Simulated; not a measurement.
Notes on Cu2HgGeS4

```yaml
crystal:
  lattice:
    - [-2.75140, 2.75140, 5.28604]
    - [2.75140, -2.75140, 5.28604]
    - [2.75140, 2.75140, -5.28604]
  atoms:
    - { symbol: S, position: [0.40000, 0.40000, 0.53580] }
    - { symbol: S, position: [0.60000, 0.13580, 0.00000] }
    - { symbol: S, position: [0.86420, 0.86420, 0.46420] }
    - { symbol: S, position: [0.13580, 0.60000, 0.00000] }
    - { symbol: Ge, position: [0.50000, 0.50000, 0.00000] }
    - { symbol: Hg, position: [0.00000, 0.00000, 0.00000] }
    - { symbol: Cu, position: [0.75000, 0.25000, 0.50000] }
    - { symbol: Cu, position: [0.25000, 0.75000, 0.50000] }
```

Single point with r2SCAN, with U_eff = 3.88 eV on Cu d (all-electron-ortho-atomic projectors), no spin polarisation. Cutoff 500 eV, PAW datasets, 7×7×7 Γ-centred k mesh, gaussian filling (width 0.0532 eV).

**Question.** Describe some of the short contacts.

**Answer.** S–Ge at 2.28 Å: least valence density 0.64 e/Å³ and ELF 0.64 there. S–Cu at 2.31 Å: least valence density 0.48 e/Å³ and ELF 0.20 there. S–Hg at 2.51 Å: least valence density 0.49 e/Å³ and ELF 0.30 there. Both are smooth PAW fields, read partly inside the augmentation spheres.

**Question.** Is there a gap, and of what kind?

**Answer.** The gap is 0.70 eV, direct at the points sampled.

**Question.** Which orbitals make up the band edges?

**Answer.** Within 0.7 eV of the edges, the states project mainly on S p (61 %) and Cu d (32 %) below the gap and on S p (35 %), Hg s (17 %) and Ge s (16 %) above it.

**Question.** Which atom feels the largest force, and which way?

**Answer.** The largest is on S1 (and as large on other atoms): 0.70 eV/Å, components (0.50, 0.50, -0.02). It makes 36° with the line to a nearest neighbour, Ge5 at 2.28 Å, pointing towards it.

**Question.** Is the cell too large or too small?

**Answer.** The pressure is 0.0 GPa (compression positive), so with the atoms held at these fractions the cell is close to zero pressure.

Origin: a database entry at a rescaled volume. 

Run time: the run behind this (8 atoms in its input) needed 2.8 min of wall time on one thread (processor not recorded). The program was a development build.
